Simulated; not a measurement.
# MnPd (P4/mmm): further runs, part 2 of 2

Earlier steps stand in the parts before.

**4. Single point, PBE, collinear spin, ferromagnetic start**

The input, input.yaml:

```yaml
crystal:
  lattice:
    - [2.877, 0.0, 0.0]
    - [0.0, 2.877, 0.0]
    - [0.0, 0.0, 3.585]
  atoms:
    - { symbol: Pd, position: [0.5, 0.5, 0.5] }
    - { symbol: Mn, position: [0.0, 0.0, 0.0], spin: 4.0 }
hamiltonian:
  xc: pbe
  pseudopotentials: { kind: paw }
magnetization:
  spin_polarized: true
kpoints:
  mp_grid: { grid: [9, 9, 8] }
scf:
  occupations: { method: gaussian, width: 0.025 }
output:
  forces: true
  stress: true
  eigenvalues: true
  write_density: true
  write_potential: true
  elf: true
  volumetric_format: npy
```

Potentials or basis: built-in PAW.

Command:

```bash
$ dft run input.yaml --threads 2 --pin off --max-ram 5632MiB --backend cpu --events-out ev --progress --plain --runs-dir out
```

Output:

```text
Warning: RAYON_NUM_THREADS=2 ignored (pool sized by the plan → 2); use --threads N
Engine: dft, x86_64-unknown-linux-gnu
Pseudopotentials: kind: paw
Pseudopotential: Pd, paw, valence charge 18, recommended cutoff 420 eV (normal), Pd.paw
Pseudopotential: Mn, paw, valence charge 15, recommended cutoff 420 eV (normal), Mn.paw
Functional definition: PBE
  parameter kappa = 0.804
  parameter beta = 0.06672455060314922
  exchange = pbe_x(kappa = kappa, mu = beta*pi^2/3)
  correlation = pbe_c(beta = beta)
Crystal: 2 atoms, lattice volume = 29.674 Å³
Basis set: ecut = 420 eV, 575 PW (Γ), exchange–correlation on 40×40×48 points (8 copies of the dense FFT grid, shifted against one another)
Bands: 23, of which v1, the nominal top of the filled ones, is band 17 counted from 1 (16 counted from 0)
Symmetry: 16 space group operations
Space group: P4/mmm (ITA 123), of the structure as read, at distance tolerance 3.1e-5 Å
Magnetic group: BNS 123.339 (UNI 999), of the structure as read, at distance tolerance 3.1e-5 Å
k-points: 75 of 648
Non-local potential: Pd, projectors of the file, l = 0: 2, l = 1: 2, l = 2: 2, l = 3: 1
Non-local potential: Mn, projectors of the file, l = 0: 3, l = 1: 2, l = 2: 3, l = 3: 1
PAW form: soft (Blöchl's): semilocal exchange-correlation on the pseudo side does not see the compensation charge
PAW one-centre angular grid: Pd, 590 points (default); XC on 64 Gauss nodes
PAW one-centre angular grid: Mn, 590 points (default); XC on 64 Gauss nodes
Initial density: superposition of atomic densities (chi_scale 0.1, normalization cell)
Starting moments: Σ|m| = 4 μB on 1 of 2 sites
Initial wavefunctions: pseudopotential atomic-orbital guess
Functional: x = pbe(κ = 0.804, μ = 0.2195149727645171), c = pbe(β = 0.06672455060314922)
SCF iter   1: F=—  HF=-10873.831286 eV  |F-HF|=—  |Δ(HF+E_count)|=         —  Δρ=1.34e-1 (↑9.99e-2 ↓1.34e-1)  dr2=2.32e1  dr2_m=1.93e-1  M=3.518 μB ∫|m|=3.591 μB  β_m=0.30  ethr=3.10e-3  ⟨swp⟩=5.2  Hψ=13078  notcnv=0
Mixer restart at iter 1: flushing history
preconditioner: auto → none  [metal: Δε(μ)=0.005 eV  Ē_g=8.168 eV  σ=0.025 eV  W_gap=0.11  n_scr=6 (ndim 8)  ℏωp=28.1 eV  f_vac=0.000  D(μ)=2.86/eV (n_scr^D=36)  sad-step TF]
SCF iter   2: F=—  HF=-10872.209000 eV  |F-HF|=—  |Δ(HF+E_count)|=    1.62e0  Δρ=5.23e-2 (↑2.77e-2 ↓5.23e-2)  dr2=2.19e0  dr2_m=1.46e-1  M=4.240 μB ∫|m|=4.289 μB  β_m=0.35  ethr=3.10e-3  ⟨swp⟩=2.7  Hψ=7608  notcnv=0  defer=233
[... 10 lines left out ...]
SCF iter  12: F=-10871.997233 eV  HF=-10871.997233 eV  |F-HF|=8.91e-11  |Δ(HF+E_count)|=   1.02e-8  Δρ=8.88e-7 (↑8.88e-7 ↓6.20e-7)  dr2=2.25e-10  dr2_m=9.58e-11  M=4.364 μB ∫|m|=4.466 μB  ethr=1.79e-11  ⟨swp⟩=8.3  Hψ=19367  notcnv=0
SCF 1 converged in 12 iterations: F = -10871.997233 eV  dr2 = 2.25e-10
SCF converged after 12 iterations
Magnetization: 4.3641 μB (18.6821 up, 14.3179 down)
Absolute magnetization: 4.4662 μB (∫|ρ↑−ρ↓|, with the PAW one-centre terms)
Spin contamination: 0.0972 ħ² per cell (⟨S²⟩ above its minimum at these occupations)
Per-site moments (μB) at R_I (Å): [(0.3548588490872627, 1.1184472353411168), (3.9049770122999297, 1.1184472353411168)]
Free energy (F): -10871.997233 eV
Harris-Foulkes:  -10871.997233 eV  (|F-HF|=8.91e-11)
Internal energy: -10871.996995 eV  (E = F + TS)
E sigma→0 (E₀):  -10871.997114 eV
Entropy (-TS):   -0.000238 eV (-0.119 meV/atom)
Fermi energy:    17.348656 eV
--- Per-component energies (eV) ---
  E_band       = -390.940643
  E_kinetic    = 814.439975
  E_local      = -3695.223768  (includes V_loc(G=0)·N_el)
  E_nonlocal   = 464.878166
  E_hartree    = 1507.242355
  E_xc         = -281.295082
  E_vxc        = -355.672429  (∫ρ·V_xc dr)
  E_paw        = -5054.150511  (= ΣΔE_a)
  E_vpaw       = -633.848318  (= ΣTr[D̂ρ^β])
  E_aug_tail   = 0.000195  (compensation charges beyond the density's cutoff)
  E_ewald      = -4627.888324
  E_smearing   = -0.000238  (= −TS)
  E_closure    = 0.000000  (closes the sum)
  Σ components = -10871.997233   (vs F -10871.997233, Δ=0.00e0)
--- Forces (eV/Å), atoms counted from 1 ---
  atom   1  Pd     0.00000000     0.00000000     0.00000000
  atom   2  Mn    -0.00000000     0.00000000     0.00000000
  max |Σ_I F_I| component: 1.18e-30 eV/Å
--- Stress (GPa, compression-positive) ---
        4.660592       0.000000       0.000000
        0.000000       4.660592       0.000000
        0.000000       0.000000      -0.285701
  P = ⅓ Tr σ = 3.0118 GPa (30.118 kbar)
--- Band table (eV; the first three rows and the last of 150) ---
  k-point 0 ↑: bands = ["-67.3260", "-63.7075", "-33.0998", "-32.9867", "-32.9867", "-32.4046", "-32.3988", "-32.3988", "9.4744", "12.0008", "12.2051", "14.1733", "14.1733", "14.9254", "15.1781", "15.9366", "16.5869", "16.8536", "16.8536", "21.2220", "27.7216", "27.7216", "28.1723"]
  k-point 1 ↑: bands = ["-67.3259", "-63.7075", "-33.0965", "-32.9849", "-32.9849", "-32.4105", "-32.4006", "-32.4006", "9.6870", "12.0849", "12.2844", "14.2322", "14.2322", "14.8167", "15.2277", "15.8763", "16.5289", "16.6846", "16.6846", "20.2105", "28.1258", "28.1258", "29.3913"]
  k-point 2 ↑: bands = ["-67.3256", "-63.7076", "-33.0883", "-32.9806", "-32.9806", "-32.4249", "-32.4048", "-32.4048", "10.2975", "12.2869", "12.5092", "14.4088", "14.4088", "14.5216", "15.3704", "15.7130", "16.2594", "16.2594", "16.3660", "18.3014", "29.2466", "29.2466", "31.7444"]
  k-point 74 ↓: bands = ["-66.9805", "-59.4441", "-32.7660", "-32.7656", "-32.7226", "-28.3291", "-28.3287", "-28.2507", "12.9655", "13.4454", "13.5075", "15.8499", "16.2860", "16.3686", "16.8069", "17.4838", "19.6623", "20.3400", "24.4039", "24.4417", "25.7775", "25.7976", "26.8677"]
```

rho_z.tsv:

```text
# z_ang	rho[e/angstrom^3]	rho_spin[e/angstrom^3]
# format = dft-planar-average/11
# lattice	2.877000000	0.000000000	0.000000000
# lattice	0.000000000	2.877000000	0.000000000
# lattice	0.000000000	0.000000000	3.585000000
# sites	2
# site	46	1.438500000	1.438500000	1.792500000
# site	25	0.000000000	0.000000000	0.000000000
0.000000	2.094109e0	5.859598e-1
0.149375	1.871913e0	5.161996e-1
0.298750	1.352845e0	3.622795e-1
0.448125	8.311999e-1	2.169388e-1
0.597500	4.950600e-1	1.198514e-1
0.746875	3.567198e-1	6.432446e-2
[... 16 lines left out ...]
3.286250	1.352845e0	3.622795e-1
3.435625	1.871913e0	5.161996e-1
```

v_z.tsv:

```text
# z_ang	v_es[eV]	v_tot_up[eV]	v_tot_dn[eV]
# format = dft-planar-average/11
# xc	pbe
# density_cutoff_ev	1680
# datasets	Pd=:simpson_from_first_knot:soft	Mn=:simpson_from_first_knot:soft
# lattice	2.877000000	0.000000000	0.000000000
# lattice	0.000000000	2.877000000	0.000000000
# lattice	0.000000000	0.000000000	3.585000000
# sites	2
# site	46	1.438500000	1.438500000	1.792500000
# site	25	0.000000000	0.000000000	0.000000000
0.000000	5.041288e0	-8.248045e0	-6.850180e0
0.149375	5.519254e0	-7.609279e0	-6.277077e0
0.298750	6.911102e0	-5.786574e0	-4.587767e0
0.448125	9.078646e0	-3.044909e0	-1.998199e0
0.597500	1.158864e1	6.056044e-2	9.795006e-1
0.746875	1.369549e1	2.591079e0	3.305453e0
[... 16 lines left out ...]
3.286250	6.911102e0	-5.786574e0	-4.587767e0
3.435625	5.519254e0	-7.609279e0	-6.277077e0
```

It took 2.7 s on 2 threads of Intel Xeon 6975P-C (Granite Rapids), shared host; peak memory 0.42 GiB.

What came out:

```
Free energy            : -10871.9972 eV
Pressure               : 3.0 GPa
Band gap on the k mesh : none (metal or under the smearing width)
Net moment             : 4.36 μB per cell
Absolute moment        : 4.47 μB per cell
Site moments           : Pd +0.35; Mn +3.90 μB
```

Stress tensor (GPa, compression positive):
```
 4.66  0.00  0.00
 0.00  4.66  0.00
 0.00  0.00 -0.29
```

**5. Single point, PBE, collinear spin, ferromagnetic start**

Edit input.yaml of step 4 so:

```diff
@@ -16,3 +16,3 @@
 scf:
-  occupations: { method: gaussian, width: 0.025 }
+  occupations: { method: gaussian, width: 0.026 }
 output:
@@ -21,5 +21 @@
   eigenvalues: true
-  write_density: true
-  write_potential: true
-  elf: true
-  volumetric_format: npy
```

Command:

```bash
$ dft run input.yaml --threads 2 --pin off --max-ram 5632MiB --backend cpu --events-out ev --progress --plain --runs-dir out
```

Wall time 2.4 s (2 threads of Intel Xeon 6975P-C (Granite Rapids), shared host); peak memory 0.42 GiB.

Results (log left out):

- Free energy: -10871.9972 eV
- Pressure: 3.0 GPa
- Band gap on the k mesh: none (metal or under the smearing width)
- Net moment: 4.36 μB per cell
- Absolute moment: 4.47 μB per cell
- Site moments: Pd +0.35; Mn +3.91 μB

Stress tensor (GPa, compression positive):
```
 4.66  0.00  0.00
 0.00  4.66  0.00
 0.00  0.00 -0.28
```

Levels at points of the mesh, in eV from the Fermi level:
Spin up:
```csv
k point,band 15,band 16,band 17,band 18,band 19,band 20,band 21,band 22,band 23
"(0.00, 0.00, 0.00)",-2.17,-1.41,-0.76,-0.50,-0.50,3.87,10.37,10.37,10.82
"(0.00, 0.00, -0.50)",-1.94,-1.94,-1.76,-1.67,-1.52,-1.47,15.04,15.48,15.48
```
Spin down:
| k point | band 10 | band 11 | band 12 | band 13 | band 14 | band 15 | band 16 | band 17 | band 18 | band 19 |
| --- | --- | --- | --- | --- | --- | --- | --- | --- | --- | --- |
| (0.00, 0.00, 0.00) | -4.57 | -4.44 | -2.28 | -2.28 | -1.45 | 0.69 | 1.57 | 2.52 | 2.55 | 2.55 |
| (0.00, 0.00, -0.50) | -4.12 | -4.06 | -2.17 | -2.17 | -1.48 | -1.32 | -0.01 | 1.57 | 1.57 | 1.91 |

**6. Overview**

```tsv
smearing	gap on the mesh (eV)	pressure (GPa)	moment (μB)
gaussian 0.023 eV	none	3.0	4.36
gaussian 0.024 eV	none	3.0	4.36
gaussian 0.025 eV	none	3.0	4.36
gaussian 0.026 eV	none	3.0	4.36
```

Alike in all rows: task single point; level PBE; potentials or basis built-in PAW; spin collinear, ferromagnetic start; cell as given; k mesh 9 × 9 × 8; cutoff (eV) 420.

Every run on the cell as given and a fine mesh finds a metal.

Total energies depend on the potentials used, so only differences within one code and one set of settings carry meaning.
